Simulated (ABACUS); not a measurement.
## NbTe2 under changes of volume

One of the cells (28.563 Å³/atom); the others are scaled copies at fixed shape and fractional positions:

```
Te Nb
1.0
     3.72046    0.00000    0.00000
    -1.86023    3.22202    0.00000
     0.00000    0.00000    7.14827
Te Nb
2 1
Cartesian
  0.0000 2.1480 1.8183
  1.8602 1.0740 5.3300
  0.0000 0.0000 0.0000
```

Measurements of this composition are mostly on another form, of space group No. 12.

```yaml
Program: ABACUS 3.10.1
Functional: PBE
Potentials_or_basis: PseudoDojo NC SR 0.4.1 PBE standard
Cutoff: 1361 eV
Density_cutoff: 5442 eV
Basis: DZP LCAO (the cutoffs set its grid)
k_mesh: 8 × 8 × 4
Occupations: fermi-dirac, width 0.05 eV
Spin: no spin polarisation
```

```csv
volume (Å³/atom),energy over the lowest point (meV/atom),pressure (GPa),largest force (eV/Å)
26.849,?,?,?
27.421,23.56,4.9,0.839
27.992,9.61,3.1,0.570
28.563,1.95,1.4,0.319
29.134,0.00,-0.2,0.086
29.706,3.23,-1.5,0.130
30.277,11.14,-2.8,0.332
```

Q: What does the run at 26.849 Å³/atom give?

A: Energy over the lowest point 44.69 meV/atom; pressure 7.0 GPa; largest force 1.130 eV/Å.

Worked out: A Birch-Murnaghan fit of order 3 (a polynomial in V^(-2/3)) to the other rows has its minimum at 29.05 Å³/atom with B0 = V·E''(V) = 75 GPa and B' = 4.0 at fixed shape and positions, which overstates the stiffness. It gives 44.51 meV/atom at 26.849 Å³/atom, against the run's 44.69, and -dE/dV = 6.9 GPa, against 7.0.

Energies are extrapolated to zero smearing.

Caveats: the atomic orbitals were generated for these runs and aren't a published set; this functional lacks dispersion, which binds the layers, so the pressure and a relaxed spacing across them are unreliable; the basis of atomic orbitals isn't converged, which shifts pressures, moduli and gaps; forces of over 1 eV/Å show positions far from the minimum, so gaps and moduli don't describe the material at rest (some runs).

Cost: 7 timed runs behind this (PBE equation of state; inputs of 3 atoms) needed 5.1 to 6 s of wall time each (median 5.6 s), on 4 MPI ranks of Intel Xeon Platinum 8581C (Emerald Rapids). Launch command: `OMP_NUM_THREADS=1 mpirun -np 4 abacus > log`. The hosts were shared with other jobs.
